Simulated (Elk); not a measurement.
## Find the missing element

Cell vectors (Å):

```
3.3200 0.0000 0.0000
0.0000 3.3200 0.0000
0.0000 0.0000 3.3200
```

```json
{"atom": "Cd", "a": "0.5000", "b": "0.5000", "c": "0.5000"}
{"atom": "X", "a": "0.0000", "b": "0.0000", "c": "0.0000"}
```

Method: LDA, all-electron APW+lo in Elk 11.2.3 with local patches, scalar-relativistic. k mesh 8×8×8, Fermi-Dirac smearing of 0.027 eV, RKmax 7.5, momentum cutoff 8 bohr⁻¹.

Directional Compton profiles J(p) of the electrons in bands (cores left out) of a crystal in the impulse approximation, Kohn-Sham momentum density, no correlation correction, a cell; Cartesian axes as in the cell vectors.

```
Directions : 100, 110, 111
```

| momentum (bohr⁻¹) | profile first (bohr) |
| --- | --- |
| 0 | 11.49 |
| 0.25 | 11.17 |
| 0.5 | 10.08 |
| 0.75 | 8.515 |
| 1 | 7.736 |
| 1.25 | 6.671 |
| 1.5 | 5.567 |
| 1.75 | 4.4 |
| 2 | 3.562 |
| 2.25 | 2.795 |
| 2.5 | 2.177 |
| 2.75 | 1.653 |
| 3 | 1.334 |
| 3.25 | 1.1 |
| 3.5 | 0.928 |
| 3.75 | 0.797 |
| 4 | 0.71 |

**Question.** All X atoms are one element. Which one was computed?

**Answer.** Au; the crystal is CdAu (Pm-3m, a database entry that needn't be its stable phase).

Known limits: no spin-orbit coupling on heavy atoms; this read-out of Elk was held against a second program or published values on a few crystals only; momentum cutoff trims the tails of tight shells; anisotropy of a metal carries mesh noise.

Time and hardware: a run of the Elk calculation behind this (2 atoms in its input, one SCF iteration) needed 65 s of wall time on one thread of Arm Neoverse V2. Command: `OMP_NUM_THREADS=1 elk`. The host was shared with other jobs.
